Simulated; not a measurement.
Input deck for the program, then the block of the output on the nuclei.

The cell is a Materials Project structure (computed, not necessarily an observed phase), taken as it stands.

```yaml
crystal:
  lattice:
    - [6.513189, 0.0, 0.0]
    - [0.0, 6.513189, 0.0]
    - [0.0, 0.0, 4.213442]
  atoms:
    - { symbol: Nb, position: [0.5, 0.0, 0.223491] }
    - { symbol: Nb, position: [0.0, 0.5, 0.776509] }
    - { symbol: P, position: [0.0, 0.0, 0.5] }
    - { symbol: P, position: [0.5, 0.5, 0.5] }
    - { symbol: O, position: [0.0, 0.806536, 0.710233] }
    - { symbol: O, position: [0.0, 0.193464, 0.710233] }
    - { symbol: O, position: [0.0, 0.5, 0.199646] }
    - { symbol: O, position: [0.5, 0.0, 0.800354] }
    - { symbol: O, position: [0.693464, 0.5, 0.710233] }
    - { symbol: O, position: [0.306536, 0.5, 0.710233] }
    - { symbol: O, position: [0.193464, 0.0, 0.289767] }
    - { symbol: O, position: [0.5, 0.306536, 0.289767] }
    - { symbol: O, position: [0.5, 0.693464, 0.289767] }
    - { symbol: O, position: [0.806536, 0.0, 0.289767] }
kpoints:
  mp_grid: { grid: [4, 4, 6] }
scf:
  occupations: { method: fermi_dirac, width: 0.02 }
hamiltonian:
  xc: r2scan
  pseudopotentials: { kind: paw }
output:
  forces: true
  stress: true
  populations: true
  efg:
    quadrupole_moments_barn: { Nb: -0.32, O: -0.02558 }
    contact_densities: true
```

```sh
dft run input.yaml --threads 1 --pin off --max-ram 2560MiB --backend cpu --events-out ev --progress --plain --runs-dir out
```

Of the output, the block on the nuclei alone is shown; the set-up, the SCF iterations, energies, forces and stress are cut. One atom of each set with nearly equal values is shown.

```
--- PAW observables at the nuclei: V_zz in 10²¹ V/m², potentials from the cell's mean, atoms counted from 1 ---
  atom   1  Nb V_zz =    +1.901722   η = 0.0000   by run symmetry: allowed   C_q = -14.7147 MHz
            electrostatic potential = -6128.700346 V   contact ρ = 540540.449386 e/Å³
  atom   3  P  V_zz =    +1.385718   η = 0.0000   by run symmetry: allowed
            electrostatic potential = -1488.512876 V   contact ρ = 15981.047433 e/Å³
  atom   5  O  V_zz =   +10.404700   η = 0.0361   by run symmetry: allowed   C_q = -6.4355 MHz
            electrostatic potential = -621.126608 V   contact ρ = 2150.556047 e/Å³
  atom   7  O  V_zz =    +0.184463   η = 0.0000   by run symmetry: allowed   C_q = -0.1141 MHz
            electrostatic potential = -621.445719 V   contact ρ = 2154.497902 e/Å³
```

At this cell the r2SCAN pressure is -8 GPa, so with r2SCAN the cell would shrink if it were relaxed. The entry's cell may itself be off. The largest force is 1.1 eV/Å, so the atoms aren't at the calculated equilibrium and relaxing them would move these values. Without spin–orbit coupling (the program notes it for Nb) the gradients can shift by some per cent, and by up to a factor of two, as the program warns.

A run of the calculation behind this (14 atoms in its input) took 44 s of wall time on one thread of AMD EPYC 7R13 (Zen 3). The host was shared, and the program was a development build.
